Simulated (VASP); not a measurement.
# FeI2 (P-3m1) in VASP: settings compared, part 2 of 2

VASP 6.6.1. Earlier steps stand in the parts before.

**4. Relaxation of cell and atoms, optB88-vdW, collinear spin, ferromagnetic start**

Contents of INCAR:

```
PREC = Accurate ; ENCUT = 600
EDIFF = 1E-7 ; ISMEAR = -1
SIGMA = 0.05 ; LREAL = F
LASPH = T ; NELM = 100
ALGO = Normal ; ISIF = 3
LWAVE = F ; LCHARG = F
ISPIN = 2 ; MAGMOM = 0 0 3
LORBIT = 11 ; LMAXMIX = 4
GGA = BO ; LUSE_VDW = T
AGGAC = 0.0 ; PARAM1 = 0.1833333333
PARAM2 = 0.22 ; IBRION = 2
NSW = 40 ; EDIFFG = -0.005
```

Contents of KPOINTS:

```
regular mesh
0
Gamma
  8 8 4
```

Contents of POSCAR:

```
FeI2
1.0
    4.0400000000      0.0000000000      0.0000000000
   -2.0200000000      3.4987426313      0.0000000000
    0.0000000000      0.0000000000      6.7500000000
I Fe
2 1
Direct
    0.6666666667      0.3333333333      0.7500000000
    0.3333333333      0.6666666667      0.2500000000
    0.0000000000      0.0000000000      0.0000000000
```

Started as:

```console
$ cat potpaw_PBE.64/I/POTCAR potpaw_PBE.64/Fe/POTCAR > POTCAR
$ mpirun -np 1 vasp_std > vasp.out
```

Hardware: 1 thread of Intel Xeon 6975P-C (Granite Rapids), shared host.

Results (log left out):

| Property | Result |
| --- | --- |
| Free energy | -5.1171 eV |
| Relaxed volume | 31.20 Å³/atom |
| Relaxed cell | a = 4.003 Å, b = 4.003 Å, c = 6.745 Å, α = 90.00°, β = 90.00°, γ = 120.00° |
| Space group after relaxing (to 0.05 Å) | P-3m1 (No. 164) |
| Energy gained by relaxing | 12.6 meV/atom |
| Ionic steps | 12 |
| Pressure after relaxing | 0.0 GPa |
| Band gap on the k mesh | none (metal or under the smearing width) |
| Net moment | 4.00 μB per cell |
| Site moments | I +0.18; Fe +3.37 μB |
| Valence electrons inside the program's atomic spheres | I 4.31; Fe 6.66 |

Forces on the atoms (eV/Å):
```
I    0.000  0.000  0.003
I    0.000  0.000 -0.003
Fe   0.000  0.000  0.000
```

Step by step:
```
step  energy change (eV)  largest force (eV/Å)  pressure (GPa)  volume (Å³)
   1              0.0000                0.4536           -1.66        95.41
   2             -0.0315                0.0812            0.42        90.93
   3             -0.0319                0.1196            0.20        91.34
   4             -0.0337                0.0943            0.16        91.71
   5             -0.0362                0.0209            0.03        92.81
   6             -0.0362                0.0113            0.01        92.96
   7             -0.0372                0.0127           -0.02        93.22
   8             -0.0377                0.0144           -0.04        93.46
   9             -0.0378                0.0191           -0.07        93.94
  10             -0.0379                0.0169           -0.06        93.72
  11             -0.0379                0.0156            0.11        93.44
  12             -0.0379                0.0028            0.01        93.60
```

Final structure:
```
CELL_PARAMETERS angstrom
4.00311 0.00000 0.00000
-2.00156 3.46680 0.00000
0.00000 0.00000 6.74465
ATOMIC_POSITIONS crystal
I 0.66667 0.33333 0.75921
I 0.33333 0.66667 0.24079
Fe 0.00000 0.00000 0.00000
```

Levels at points of the mesh, in eV from the Fermi level:
Spin up:
```
           k point  band 11  band 12  band 13  band 14  band 15  band 16
(0.00, 0.00, 0.00)    -1.06    -0.32    -0.32     2.98     4.11     6.13
(0.50, 0.00, 0.00)    -2.52    -0.95    -0.37     2.82     4.55     5.18
(0.00, 0.00, 0.50)    -1.17    -0.19    -0.19     4.26     4.27     5.93
(0.50, 0.00, 0.50)    -2.32    -0.73    -0.64     2.52     4.24     5.07
```
Spin down:
| k point | band 5 | band 6 | band 7 | band 8 | band 9 | band 10 | band 11 | band 12 | band 13 | band 14 |
| --- | --- | --- | --- | --- | --- | --- | --- | --- | --- | --- |
| (0.00, 0.00, 0.00) | -2.22 | -0.96 | -0.87 | -0.87 | -0.29 | -0.29 | 0.25 | 1.46 | 1.46 | 3.45 |
| (0.50, 0.00, 0.00) | -3.00 | -2.52 | -2.33 | -2.27 | -0.33 | 0.16 | 0.44 | 1.25 | 1.39 | 3.57 |
| (0.00, 0.00, 0.50) | -2.17 | -2.17 | -0.99 | -0.99 | -0.29 | -0.29 | 0.33 | 1.57 | 1.57 | 4.49 |
| (0.50, 0.00, 0.50) | -2.48 | -2.42 | -2.14 | -2.13 | -0.36 | 0.15 | 0.44 | 1.19 | 1.48 | 3.16 |

Caveat: the PAW data sets were made with another functional, which shifts forces and pressure a little; semilocal functionals often make such compounds metallic where correlation or magnetic order opens a gap, which also shifts bond lengths. Spin-orbit coupling is left out, which matters for the levels of I.

**5. Relaxation of cell and atoms, optPBE-vdW, collinear spin, ferromagnetic start**

Contents of INCAR:

```
  AGGAC = 0.0
  ALGO = Fast
  EDIFF = 1E-7
  EDIFFG = -0.02
  ENCUT = 600
  GGA = OR
  IBRION = 2
  ISIF = 3
  ISMEAR = -1
  ISPIN = 2
  LASPH = True
  LCHARG = False
  LMAXMIX = 4
  LORBIT = 11
  LREAL = False
  LUSE_VDW = True
  LWAVE = False
  MAGMOM = 0 0 3
  NELM = 120
  NSW = 40
  PREC = Accurate
  SIGMA = 0.05
```

Contents of KPOINTS:

```
k-points
0
Gamma
  8 8 4
```

POSCAR is that of step 4.

Started as:

```console
$ cat potpaw_PBE.64/I/POTCAR potpaw_PBE.64/Fe/POTCAR > POTCAR
$ mpirun -np 1 vasp_std > vasp.out
```

Hardware: 1 thread of Intel Xeon 6975P-C (Granite Rapids), shared host.

Results (log left out):

```yaml
Free_energy: -4.8274 eV
Relaxed_volume: 32.35 Å³/atom
Relaxed_cell: a = 4.037 Å, b = 4.037 Å, c = 6.876 Å, α = 90.00°, β = 90.00°, γ = 120.00°
Space_group_after_relaxing_to_0.05_Å: P-3m1 (No. 164)
Energy_gained_by_relaxing: 9.9 meV/atom
Ionic_steps: 9
Pressure_after_relaxing: 0.1 GPa
Largest_force_after_relaxing: 0.016 eV/Å
Band_gap_on_the_k_mesh: none (metal or under the smearing width)
Net_moment: 4.00 μB per cell
Site_moments: I +0.17; Fe +3.39 μB
Valence_electrons_inside_the_program's_atomic_spheres: I 4.31; Fe 6.62
```

Forces in eV/Å, atoms in the order of the input:
```
I    0.000  0.000  0.016
I    0.000  0.000 -0.016
Fe   0.000  0.000  0.000
```

Stress tensor (GPa, compression positive):
```
 0.09  0.00  0.00
 0.00  0.09  0.00
 0.00  0.00 -0.01
```

The path:
```tsv
step	energy change (eV)	largest force (eV/Å)	pressure (GPa)	volume (Å³)
1	0.0000	0.4039	-0.71	95.41
2	-0.0149	0.1798	0.31	93.47
3	-0.0151	0.1452	0.46	93.19
4	-0.0200	0.1105	0.31	94.03
5	-0.0252	0.0309	-0.01	96.11
6	-0.0275	0.0268	0.01	96.38
7	-0.0294	0.0208	0.03	96.78
8	-0.0282	0.0132	0.12	97.56
9	-0.0297	0.0160	0.05	97.04
```

Final structure:
```
I Fe
1.0
     4.03673    0.00000    0.00000
    -2.01836    3.49591    0.00000
     0.00000    0.00000    6.87613
I Fe
2 1
Direct
  0.66667 0.33333 0.76256
  0.33333 0.66667 0.23744
  0.00000 0.00000 0.00000
```

Levels at points of the mesh, in eV from the Fermi level:
Spin up:
```tsv
k point	band 10	band 11	band 12	band 13	band 14	band 15	band 16	band 17
(0.00, 0.00, 0.00)	-1.10	-1.10	-0.39	-0.39	2.90	4.12	6.08	6.08
(0.50, 0.00, 0.00)	-2.61	-2.48	-0.98	-0.46	2.76	4.55	5.25	6.26
(0.00, 0.00, 0.50)	-1.20	-1.20	-0.28	-0.28	4.11	4.24	5.91	5.91
(0.50, 0.00, 0.50)	-2.35	-2.33	-0.80	-0.68	2.49	4.30	5.11	5.81
```
Spin down:
| k point | band 5 | band 6 | band 7 | band 8 | band 9 | band 10 | band 11 | band 12 | band 13 | band 14 |
| --- | --- | --- | --- | --- | --- | --- | --- | --- | --- | --- |
| (0.00, 0.00, 0.00) | -2.19 | -1.05 | -0.92 | -0.92 | -0.29 | -0.29 | 0.30 | 1.44 | 1.44 | 3.37 |
| (0.50, 0.00, 0.00) | -2.90 | -2.46 | -2.30 | -2.25 | -0.31 | 0.16 | 0.47 | 1.26 | 1.34 | 3.50 |
| (0.00, 0.00, 0.50) | -2.15 | -2.15 | -1.01 | -1.01 | -0.29 | -0.29 | 0.37 | 1.52 | 1.52 | 4.45 |
| (0.50, 0.00, 0.50) | -2.44 | -2.38 | -2.16 | -2.14 | -0.33 | 0.16 | 0.47 | 1.18 | 1.45 | 3.13 |

Caveat: the PAW data sets were made with another functional, which shifts forces and pressure a little; semilocal functionals often make such compounds metallic where correlation or magnetic order opens a gap, which also shifts bond lengths. Spin-orbit coupling is left out, which matters for the levels of I.

**6. Summary**

| level | gap on the mesh (eV) | pressure (GPa) | moment (μB) | relaxed volume (Å³/atom) | largest force (eV/Å) |
| --- | --- | --- | --- | --- | --- |
| vdW-DF-cx | none | 0.0 | 4.00 | 29.68 | 0.02 |
| vdW-DF | none | 0.0 | 4.00 | 34.83 | - |
| optB88-vdW | none | 0.0 | 4.00 | 31.20 | - |
| optPBE-vdW | none | 0.1 | 4.00 | 32.35 | 0.02 |

Alike in all rows: task relaxation of cell and atoms; potentials or basis VASP PAW PBE potentials, release 64 (I, Fe); spin collinear, ferromagnetic start; cell relaxed; k mesh 8 × 8 × 4; cutoff (eV) 600; smearing fermi-dirac 0.05 eV.

Caveats: the PAW data sets were made with another functional, which shifts forces and pressure a little; semilocal functionals often make such compounds metallic where correlation or magnetic order opens a gap, which also shifts bond lengths.

Total energies depend on the potentials used, so only differences within one code and one set of settings carry meaning.
